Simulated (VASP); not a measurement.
# GaN: relaxation of the cell

GaN, F-43m (no. 216), 2 atoms in the cell. RPBE; PAW potentials Ga_d, N (PBE set).

The cell is changed on purpose: volume scaled by 0.95.

What the run is for: cell; Relaxation passes: 3.

## Input

INCAR.step1:
```
ALGO = Normal ; EDIFF = 1E-7
EDIFFG = -0.002 ; EFERMI = MIDGAP
ENCUT = 840 ; GGA = RP
GGA_COMPAT = False ; IBRION = 2
ISIF = 3 ; ISMEAR = 0
LASPH = True ; LCHARG = False
LREAL = False ; LWAVE = False
NELM = 120 ; NELMIN = 4
NSW = 80 ; POTIM = 0.5
PREC = Accurate ; SIGMA = 0.03
```

INCAR.step4, as INCAR.step1 but for:
```
- EDIFFG = -0.002
- IBRION = 2
- ISIF = 3
- NELMIN = 4
- NSW = 80
- POTIM = 0.5
+ ISIF = 2
```

KPOINTS:
```
Automatic mesh
0
Gamma
  11 11 11
  0 0 0
```

POSCAR.step1:
```
GaN
1.0
    0.0000000000      2.2152983018      2.2152983018
    2.2152983018      0.0000000000      2.2152983018
    2.2152983018      2.2152983018      0.0000000000
Ga N
1 1
Direct
    0.0000000000      0.0000000000      0.0000000000
    0.2500000000      0.2500000000      0.2500000000
```

Commands (each step's output is kept before the next begins):
```
cat potpaw_PBE.64/Ga_d/POTCAR potpaw_PBE.64/N/POTCAR > POTCAR
cp INCAR.step1 INCAR
cp POSCAR.step1 POSCAR
mpirun -np 1 vasp_std > vasp.out
cp CONTCAR POSCAR
mpirun -np 1 vasp_std > vasp.out
cp CONTCAR POSCAR
mpirun -np 1 vasp_std > vasp.out
cp CONTCAR POSCAR
cp INCAR.step4 INCAR
mpirun -np 1 vasp_std > vasp.out
```

## Result

- Volume (A^3): 24.079
- Pressure left (GPa): 0.01
- Ionic steps: 21
- SCF steps in all: 146

Ionic steps (each pass sets up its plane waves anew for its first cell):

| Pass | Step | Energy (eV) | Volume (A^3/atom) | Pressure (GPa) | SCF steps |
|---|---|---|---|---|---|
| 1 | 1 | -11.20378 | 10.8717 | 20.29 | 14 |
| 1 | 2 | -11.24609 | 13.1852 | -11.85 | 11 |
| 1 | 3 | -11.33834 | 12.0496 | -0.18 | 10 |
| 1 | 4 | -11.33835 | 12.0252 | 0.21 | 5 |
| 1 | 5 | -11.33835 | 12.0255 | 0.15 | 4 |
| 1 | 6 | -11.33835 | 12.0262 | 0.13 | 4 |
| 1 | 7 | -11.33835 | 12.0262 | 0.14 | 4 |
| 1 | 8 | -11.33835 | 12.0262 | 0.14 | 4 |
| 1 | 9 | -11.33835 | 12.0263 | 0.14 | 4 |
| 1 | 10 | -11.33835 | 12.0264 | 0.14 | 4 |
| 1 | 12 | -11.33835 | 12.0269 | 0.13 | 4 |
| 1 | 13 | -11.33835 | 12.0277 | 0.11 | 4 |
| 1 | 14 | -11.33835 | 12.0292 | 0.09 | 4 |
| 1 | 15 | -11.33836 | 12.0321 | 0.06 | 5 |
| 1 | 16 | -11.33836 | 12.0381 | -0.03 | 5 |
| 1 | 17 | -11.33836 | 12.0360 | 0.02 | 4 |
| 2 | 18 | -11.33937 | 12.0360 | 0.06 | 14 |
| 2 | 19 | -11.33937 | 12.0434 | -0.06 | 5 |
| 2 | 20 | -11.33937 | 12.0396 | 0.01 | 5 |
| 3 | 21 | -11.33937 | 12.0396 | 0.01 | 14 |

The volume after each pass is 12.0360, 12.0396, 12.0396 A^3/atom.

VASP 6.6.1 took 157 s on 1 core (Intel Xeon 6975P-C (Granite Rapids)), a shared host.
